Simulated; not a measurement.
How much do the gradients of Li2AsPCO7 depend on the method?

Cell: a computed structure from the Materials Project (it need not be an observed phase), taken as it stands.

Space group P2_1/m (No. 11); a = 5.0975, b = 6.5417, c = 8.9434 Å, β = 93.93°.

| site | Wyckoff | site symmetry | x | y | z |
| --- | --- | --- | --- | --- | --- |
| Li | 4f | 1 | 0.7596 | 0.4579 | 0.7684 |
| P | 2e | m | 0.2540 | 0.2500 | 0.6044 |
| As | 2e | m | 0.1796 | 0.7500 | 0.6469 |
| C | 2e | m | 0.2754 | 0.7500 | 0.9303 |
| O11 | 2e | m | 0.7422 | 0.2500 | 0.9308 |
| O12 | 2e | m | 0.0469 | 0.7500 | 0.8391 |
| O13 | 2e | m | 0.4859 | 0.7500 | 0.8586 |
| O14 | 4f | 1 | 0.1154 | 0.0630 | 0.6718 |
| O16 | 2e | m | 0.8101 | 0.7500 | 0.5732 |
| O17 | 2e | m | 0.5510 | 0.2500 | 0.6345 |

One atom of each set is listed.

First run. The numbers come from a DFT calculation (PBE, plane waves and PAW, scalar-relativistic, 420 eV cutoff, Γ-centred 5×4×3 k-points, Fermi–Dirac smearing 0.02 eV).

| site | V_zz (10²¹ V/m²) | η |
| --- | --- | --- |
| Li | 0.096 | 0.23 |
| P | -2.89 | 0.67 |
| As | -19.42 | 0.26 |
| C | 2.32 | 0.89 |
| O11 | -13.06 | 0.77 |
| O12 | 11.87 | 0.64 |
| O13 | 10.61 | 0.84 |
| O14 | 9.74 | 0.56 |
| O16 | 10.33 | 0.87 |
| O17 | 8.55 | 0.18 |

Second run. The same atoms and settings, except that the gradients are read without the response of the frozen cores to their surroundings (frozen_core: stored), which the first run includes.

(1) Given the first result, estimate the second.

Answers

(1) 

```csv
site,V_zz,η,change of V_zz
Li,0.096,0.23,0.00
P,-2.99,0.67,-0.10
As,-18.69,0.26,+0.73
C,2.33,0.88,+0.01
O11,-13.41,0.78,-0.35
O12,12.17,0.64,+0.30
O13,10.94,0.83,+0.33
O14,10.03,0.56,+0.29
O16,10.61,0.87,+0.28
O17,8.82,0.18,+0.27
```

The largest change of V_zz is on As, from -19.42 to -18.69. In per cent, |V_zz| changes by +4 on P, -4 on As, 0 on C, +3 on O (all sites that start above 0.5).

The largest force is 0.4 eV/Å, so the atoms aren't at the calculated equilibrium and relaxing them would move these values.
For the first run: With these PAW files V_zz is typically within 2 to 3 % of all-electron values, but misses above 10 % occur on Li.

Run times: of two timed runs behind this (inputs of 24 atoms), the shorter needed 53 s of wall time and the longer 58 s, on one thread of Intel Xeon Platinum 8488C (Sapphire Rapids). Launch command: `dft run input.yaml --threads 1 --pin off --max-ram 2560MiB --backend cpu --events-out ev --progress --plain --runs-dir out`. The hosts were shared, so the times are rough. The program was a development build.
